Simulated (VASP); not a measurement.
The system is CaAlSiH.

```
Ca Si Al H
1.0
     4.14328    0.00000    0.00000
    -2.07164    3.58819    0.00000
     0.00000    0.00000    4.69823
Ca Si Al H
1 1 1 1
Direct
  0.00000 0.00000 0.99992
  0.33333 0.66667 0.56589
  0.66667 0.33333 0.45711
  0.66667 0.33333 0.08378
```

The cell comes from a database or a generator and needn't be the stable form of this composition.

| Quantity | Value |
| --- | --- |
| Program | VASP 6.6.1 |
| Task | single point |
| Functional | PBE |
| Potentials or basis | VASP PAW PBE potentials, release 64 (Ca_sv, Si, Al, H) |
| Cutoff | 520 eV |
| k mesh | 8 × 8 × 6 |
| Occupations | fermi-dirac, width 0.05 eV |
| Spin | no spin polarisation |

On this cell: pressure 0.0 GPa; largest force 0.005 eV/Å; band gap on the k mesh 0.37 eV, indirect (least direct gap 1.24 eV).

The same run follows on a disturbed copy (atoms moved at random, drawn with an rms of 0.05 Å):

```
Ca Si Al H
1.0
     4.14328    0.00000    0.00000
    -2.07164    3.58819    0.00000
     0.00000    0.00000    4.69823
Ca Si Al H
1 1 1 1
Direct
  0.99552 0.99427 0.99366
  0.33654 0.66827 0.56827
  0.65892 0.33349 0.46045
  0.67816 0.33198 0.09482
```

Task: What changes?

Result: The energy moves by +4.7 meV/atom; pressure 0.4 GPa; largest force 0.427 eV/Å; band gap on the k mesh 0.28 eV, indirect (least direct gap 1.05 eV).

Forces in eV/Å, atoms in the order of the input:
```
Ca   0.012  0.050  0.135
Si  -0.341 -0.057  0.025
Al   0.425 -0.001  0.045
H   -0.096  0.008 -0.204
```

Stress tensor (GPa, compression positive):
```
 0.05 -0.40 -0.12
-0.40  0.32  0.03
-0.12  0.03  0.84
```

A k mesh can miss the band edges.

Run times: of two timed runs behind this (PBE single point; inputs of 4 atoms), the shorter took 86 s of wall time and the longer 5.8 min, on one MPI rank of Intel Xeon Platinum 8488C (Sapphire Rapids). Launch command: `mpirun -np 1 vasp_std > vasp.out`. The hosts were shared, so the times are rough.
